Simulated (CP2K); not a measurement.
ZrO2:

```
Zr O
1.0
     4.86771    0.00000    0.00000
     0.00000    4.86771    0.00000
     0.00000    0.00000    3.25880
Zr O
2 4
Direct
  0.50000 0.50000 0.50000
  0.00000 0.00000 0.00000
  0.30560 0.69440 0.00000
  0.80560 0.80560 0.50000
  0.19440 0.19440 0.50000
  0.69440 0.30560 0.00000
```

Measurements of this composition are mostly on another form, of space group No. 14.

Program: CP2K 2026.2. Alike in all runs: task band structure; no spin polarisation; cell as given; k mesh 6 × 6 × 8.

Order these runs on this cell by their pressure, lowest first.
A. level r2SCAN; potentials or basis POTENTIAL_UZH Zr GTH-SCAN-q12, O GTH-SCAN-q6; TZVP-MOLOPT-SCAN-GTH basis; smearing fermi-dirac 0.05 eV; EPS_DEFAULT 1.0E-9; NGRIDS 5; points a segment of the path (NPOINTS) 6; bands added on the path 4; CUTOFF of the grids 850 Ry
B. level LDA; potentials or basis GTH_POTENTIALS Zr GTH-PADE-q12, O GTH-PADE-q6; TZVP-MOLOPT-PBE-GTH basis; smearing fermi-dirac 0.05 eV; EPS_DEFAULT 1.0E-10; NGRIDS 5; points a segment of the path (NPOINTS) 6; bands added on the path 2; CUTOFF of the grids 600 Ry
C. level PBEsol; potentials or basis POTENTIAL_UZH Zr GTH-PBE-q12, O GTH-PBE-q6; TZVP-MOLOPT-PBE-GTH basis; smearing fermi-dirac 0.0259 eV; EPS_DEFAULT 1.0E-9; NGRIDS 4; points a segment of the path (NPOINTS) 10; bands added on the path 4; CUTOFF of the grids 600 Ry

B (-7.8 GPa), C (-0.2 GPa), A (1.6 GPa).

Caveats: the basis of atomic orbitals isn't converged, which shifts pressures, moduli and gaps; the potentials were made for another functional, which shifts forces and pressure (some runs).

Wall times with 6 atoms in the input: PBEsol band structure, 93 s; LDA band structure, 96 s; r2SCAN band structure, 3.3 min. They ran on 3 MPI ranks of Arm Neoverse N1. Launch command: `OMP_NUM_THREADS=1 mpirun -n 3 cp2k.psmp -i zro2_bands.inp -o zro2_bands.out`. This isn't a like-for-like benchmark. The hosts were shared, so the times are rough.
